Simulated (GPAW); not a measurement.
# CeO2 (Fm-3m) in GPAW: notebook, part 3 of 3

GPAW 26.7.0. The steps go on from the part before.

## 4. Equation of state, PBE, collinear spin, ferromagnetic start

run.py

```python
from ase import Atoms
from ase.eos import EquationOfState
from ase.io import Trajectory
from ase.units import GPa
from gpaw import GPAW, PW

atoms = Atoms(['Ce', 'O', 'O'],
              cell=[[0.0, 2.70365, 2.70365],
                    [2.70365, 0.0, 2.70365],
                    [2.70365, 2.70365, 0.0]],
              scaled_positions=[[0.0, 0.0, 0.0],
                                [0.75, 0.75, 0.75],
                                [0.25, 0.25, 0.25]],
              pbc=True)
atoms.set_initial_magnetic_moments([1.0, 0.0, 0.0])

traj = Trajectory('eos.traj', 'w')
volumes, energies = [], []
for x in [0.94, 0.96, 0.98, 1.0, 1.02, 1.04, 1.06]:
    a = atoms.copy()
    a.set_cell(atoms.cell * x**(1 / 3), scale_atoms=True)
    calc = GPAW(mode=PW(800),
                xc='PBE',
                kpts={'size': (6, 6, 6), 'gamma': True},
                occupations={'name': 'fermi-dirac', 'width': 0.05},
                nbands=26,
                convergence={'density': 1e-05, 'energy': 1e-05},
                maxiter=150,
                txt=f'eos-{x:.2f}.txt')
    a.calc = calc
    energies.append(a.get_potential_energy(force_consistent=True))
    volumes.append(a.get_volume())
    p = -a.get_stress()[:3].mean() / GPa
    calc.write(f'eos-{x:.2f}.gpw')
    traj.write(a)
    print(f'{x:.2f} {volumes[-1]:10.4f} A^3 {energies[-1]:14.6f} eV {p:9.3f} GPa', flush=True)

v0, e0, B = EquationOfState(volumes, energies, eos='birchmurnaghan').fit()
print(f'V0 = {v0:.4f} A^3, E0 = {e0:.6f} eV, B0 = {B / GPa:.2f} GPa')
```

Potentials or basis: GPAW PAW data sets (gpaw-data 1.2.1), pw.

Command:

```bash
> OMP_NUM_THREADS=1 python run.py
```

The program printed:

```text
__  _  _
 | _ |_)|_||  |
 |__||  | ||/\| - 26.7.0

Input parameters:
  mode=PW(ecut=800.0),
  convergence={'density': 1e-05, 'energy': 1e-05},
  kpts=MonkhorstPack(size=(6, 6, 6), gamma=True),
  maxiter=150,
  nbands=26,
  occupations=Occupations(name='fermi-dirac', width=0.05),
  xc=XC(name='PBE')

Diagonalizing LCAO Hamiltonian
Converting LCAO to pw mode

                    O

           O

       Ce

Atoms  # Å, Bohr magnetons
|   | symbol |        x |        y |        z |    initial magnetic moments |
|---|--------|----------|----------|----------|-----------------------------|
| 0 |     Ce | 0.000000 | 0.000000 | 0.000000 | ( 0.0000,  0.0000,  1.0000) |
| 1 |      O | 3.972687 | 3.972687 | 3.972687 | ( 0.0000,  0.0000,  0.0000) |
| 2 |      O | 1.324229 | 1.324229 | 1.324229 | ( 0.0000,  0.0000,  0.0000) |
[... 226 lines left out ...]

Total magnetic moment: (0.000000, 0.000000, -0.000000)

Local magnetic moments
|        x |        y |         z |
|----------|----------|-----------|
| 0.000000 | 0.000000 |  0.000001 |  # Ce   0
| 0.000000 | 0.000000 | -0.000003 |  # O    1
| 0.000000 | 0.000000 | -0.000003 |  # O    2

Fermi level: 10.673
Eigenvalues  # (at kpt = [0.000, 0.000, 0.000])
| band index |      eig [eV] | occ [0-1] |      eig [eV] | occ [0-1] |
|------------|---------------|-----------|---------------|-----------|
|          0 |       -22.746 |     1.000 |       -22.746 |     1.000 |
|        ... |               |           |               |           |
|          4 |        -4.757 |     1.000 |        -4.757 |     1.000 |
|          5 |        -4.757 |     1.000 |        -4.757 |     1.000 |
|          6 |         5.389 |     1.000 |         5.389 |     1.000 |
|          7 |         5.389 |     1.000 |         5.389 |     1.000 |
|          8 |         5.389 |     1.000 |         5.389 |     1.000 |
|          9 |         8.957 |     1.000 |         8.957 |     1.000 |
[... 8 lines left out ...]
|         18 |        12.952 |     0.000 |        12.952 |     0.000 |
|         19 |        15.884 |     0.000 |        15.884 |     0.000 |
|        ... |               |           |               |           |
|         25 |        26.261 |     0.000 |        26.261 |     0.000 |

Gap: 2.271 eV
Transition (v -> c):
  (s=0, k=10, n=11, [0.50, 0.33, 0.17]) -> (s=0, k=12, n=12, [0.50, 0.50, 0.00])
Direct/indirect transitions are different
Direct gap: 2.380 eV
Transition at: (s=0, k=4, n=11, [0.33, 0.33, -0.33])

Stress tensor  # eV/Ang^3
|         x |         y |         z |
|-----------|-----------|-----------|
| -0.130156 |  0.000000 |  0.000000 |
|  0.000000 | -0.130156 |  0.000000 |
|  0.000000 |  0.000000 | -0.130156 |

# Writing to eos-0.94.gpw (mode='')
```

stdout:

```text
0.94    37.1543 A^3     -26.188286 eV    20.853 GPa
0.96    37.9448 A^3     -26.278641 eV    15.565 GPa
0.98    38.7353 A^3     -26.344335 eV    10.809 GPa
1.00    39.5259 A^3     -26.387523 eV     6.530 GPa
1.02    40.3164 A^3     -26.410679 eV     2.676 GPa
1.04    41.1069 A^3     -26.416008 eV    -0.784 GPa
1.06    41.8974 A^3     -26.405166 eV    -3.895 GPa
V0 = 40.9575 A^3, E0 = -26.416291 eV, B0 = 172.50 GPa
```

eos-0.96.txt:

```text
SCF iterations
|iter     | |      energy | eigst |  dens |  magmom |
|---------|-|-------------|-------|-------|---------|
|iter:   1| |  -27.839569 | -0.50 |       |  +0.9943|
|iter:   2| |  -27.409965 | -1.60 | -0.79 |  +0.9446|
|iter:   3| |  -26.427623 | -1.16 | -0.84 |  +0.5485|
|iter:   4| |  -26.257175 | -1.73 | -1.11 |  +0.2948|
[... 63 lines left out ...]
Direct/indirect transitions are different
Direct gap: 2.309 eV
Transition at: (s=0, k=4, n=11, [0.33, 0.33, -0.33])

Stress tensor  # eV/Ang^3
|         x |         y |         z |
|-----------|-----------|-----------|
| -0.097151 |  0.000000 |  0.000000 |
|  0.000000 | -0.097151 |  0.000000 |
|  0.000000 |  0.000000 | -0.097151 |

# Writing to eos-0.96.gpw (mode='')
```

Wall time 5.4 min (1 thread of Arm Neoverse V1, shared host); peak memory 0.4 GiB.

What came out:

```
Equilibrium volume                      : 13.65 Å³/atom
Bulk modulus                            : 172 GPa
Pressure derivative of the bulk modulus : 4.6
```

Energy against volume, from the lowest point:
| volume (Å³/atom) | energy (meV/atom) |
| --- | --- |
| 12.385 | 75.91 |
| 12.648 | 45.79 |
| 12.912 | 23.89 |
| 13.175 | 9.50 |
| 13.439 | 1.78 |
| 13.702 | 0.00 |
| 13.966 | 3.61 |

Caveat: one-centre terms of the f shell are cut off; the magnetic or orbital state may not be the lowest; spin-orbit coupling is left out, which moves the levels of the heavy elements; without U or exact exchange the f levels are misplaced, which can shift volumes.

## 5. Summary

| task | level | potentials or basis | spin | U | band path | band points | spin axis theta (degrees) | spin axis phi (degrees) | soc after scf | V0 of scaled cells (Å³/atom) | B0 (GPa) |
| --- | --- | --- | --- | --- | --- | --- | --- | --- | --- | --- | --- |
| equation of state | LDA+U | the program's PAW data sets (release 1.2.1) made for this functional, pw | collinear, ferromagnetic start | Ce f U = 5 eV | - | - | - | - | - | 12.92 | 217 |
| band structure | PBE | GPAW PAW data sets (gpaw-data 1.2.1), pw | collinear, ferromagnetic start, SOC | - | GXWKGLUWLK,UX | 100 | 90 | 0 | second variation | - | - |
| equation of state | PBE | GPAW PAW data sets (gpaw-data 1.2.1), pw | collinear, ferromagnetic start | - | - | - | - | - | - | 13.65 | 172 |

Alike in all rows: cell as given; k mesh 6 × 6 × 6; cutoff (eV) 800; smearing fermi-dirac 0.05 eV.

Caveats: one-centre terms of the f shell are cut off; the magnetic or orbital state may not be the lowest; spin-orbit coupling is left out, which moves the levels of the heavy elements (some runs); without U or exact exchange the f levels are misplaced, which can shift volumes (some runs); spin-orbit coupling was added after a scalar SCF, so levels and gaps hold it while energy, forces, pressure and moments don't (some runs); this program's spin-orbit splittings come out too wide for heavy elements (some runs); the mesh misses the band edges, which the band path finds closer together (some runs).

Absolute energies hang on the potentials; compare differences alone.

## 6. Against experiment

Step 2. Measured bulk modulus of CeO2: 204 GPa (300 K; quoted in “Atomistic and experimental study on thermal conductivity of bulk and porous cerium dioxide”, 2019, pmc:6474893). This calculation gives 217 GPa (+6.2 %). The fit is for a static lattice scaled at fixed shape and fixed fractional positions. The cell as given is a measured one (13.18 Å³/atom); LDA+U puts the equilibrium volume -2.0 % from it, thermal expansion not counted.

Step 4. A measured bulk modulus of CeO2 is 204 GPa (300 K; quoted in “Atomistic and experimental study on thermal conductivity of bulk and porous cerium dioxide”, 2019, pmc:6474893); the calculated 172 GPa misses it by -15.4 %. The fit is for a static lattice scaled at fixed shape and fixed fractional positions. The cell as given is a measured one (13.18 Å³/atom); PBE puts the equilibrium volume +3.6 % from it, thermal expansion not counted.
